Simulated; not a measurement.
Crystal: EuNiGe3.

```
Eu Ge Ni
1.0
    -2.16576    2.16576    4.90648
     2.16576   -2.16576    4.90648
     2.16576    2.16576   -4.90648
Eu Ge Ni
1 3 1
Direct
  0.00163 0.00163 0.00000
  0.58318 0.58318 0.00000
  0.74737 0.24737 0.50000
  0.24737 0.74737 0.50000
  0.34594 0.34594 0.00000
```

The cell is a database's computed one.

```yaml
Program: an electronic-structure code
Task: relaxation of cell and atoms
Functional: revPBE
Potentials_or_basis: built-in PAW
Cutoff: "420 eV (not typed: the program's choice for these potentials)"
k_mesh: 9 × 9 × 9
Occupations: fermi-dirac, width 0.05 eV
Spin: collinear spin, ferromagnetic start
Starting_moments: "[7.0, 0.0, 0.0, 0.0, 1.0] μB"
```

At the start: volume 18.41 Å³/atom.

Q: Where does the relaxation end?

A: It ends after 5 steps and the volume is 19.24 Å³/atom (+4.5 %); space group I4mm (No. 107, to 0.05 Å); moment 6.77 μB per cell.

Step by step:
```csv
step,energy change (eV),largest force (eV/Å),volume (Å³)
1,0.0000,0.0975,92.06
2,-0.0426,0.1267,95.97
3,-0.0447,0.0296,96.15
4,-0.0450,0.0089,96.20
5,-0.0464,0.0089,96.20
```

Final structure:
```xyz
5
Lattice="-2.1969 2.1969 4.9832 2.1969 -2.1969 4.9832 2.1969 2.1969 -4.9832" Properties=species:S:1:pos:R:3 pbc="T T T"
Eu    0.0000    0.0000    0.0259
Ge    0.0000    0.0000    5.8027
Ge    0.0000    2.1969    2.4659
Ge    2.1969    0.0000    2.4659
Ni    0.0000    0.0000    3.4468
```

Caveat: the plane-wave basis is chosen anew once the cell has moved, so the energies of steps on either side of that aren't comparable; without U or exact exchange the f levels are misplaced, which can close gaps and shift moments and volumes; the PAW data sets come from PBE, with cores solved anew for the run's functional, which leaves a small shift of forces and pressure.

Cost: the revPBE cell relaxation behind this (5 atoms in its input) took 2.6 min on 2 threads of Intel Xeon 6975P-C (Granite Rapids), with a peak memory of 0.88 GiB. Launch command: `dft run input.yaml --threads 2 --pin off --max-ram 5632MiB --backend cpu --events-out ev --progress --plain --runs-dir out`. The host was shared with other jobs. The program was a development build.
